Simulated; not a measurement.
## ZrO2 and its competing phases

Computed with an electronic-structure code, DFT PBE+D3(BJ), scalar-relativistic, plane waves, PAW. Settings: cutoff 420 eV, Γ-centred meshes spaced at most about 0.3 Å⁻¹ (2π included), Gaussian smearing. No spin polarisation.

The zero of energy is the elements' standard structures at the same level (O₂ as a molecule); no fitted shifts are applied.

All energies are static (0 K, no zero-point motion).

The competitors are the elements and 4 reference phases of this chemical system (from databases or known types: Zr3O, Zr4O, ZrO, ZrO2), relaxed at the same level; other known phases may be missing.

The candidate was reached from: close-packed anion layers stacked AB, repeated with a shift to C, changed on relaxing.

```cif
data_structure
_symmetry_space_group_name_H-M 'Fm-3m'
_symmetry_Int_Tables_number 225
_cell_length_a 5.0876
_cell_length_b 5.0876
_cell_length_c 5.0876
_cell_angle_alpha 90.000
_cell_angle_beta 90.000
_cell_angle_gamma 90.000
_cell_volume 131.69
loop_
_atom_site_label
_atom_site_type_symbol
_atom_site_symmetry_multiplicity
_atom_site_Wyckoff_symbol
_atom_site_fract_x
_atom_site_fract_y
_atom_site_fract_z
_atom_site_occupancy
Zr1 Zr 4 a 0.00000 0.00000 0.00000 1
O1 O 8 c 0.25000 0.75000 0.75000 1
```

Q: Where does it stand against these competitors?

A: Not the lowest form: another structure of the same formula lies lower. Its formation energy is -3.433 eV/atom. The lowest competing phase at this composition is this:

| phase | space group | source | share of atoms | ΔE_f (eV/atom) |
| --- | --- | --- | --- | --- |
| ZrO2 | P2_1/c (No. 14) | Materials Project | 1.0000 | -3.485 |

The candidate lies 52 meV/atom above this phase (53 meV/atom from unrounded values). The same end was reached from a cell as deposited in COD. Checks: imaginary modes on a 4×4×4 q mesh (to 210i cm⁻¹). So it is a saddle point, neither stable nor metastable. It has the fluorite type.
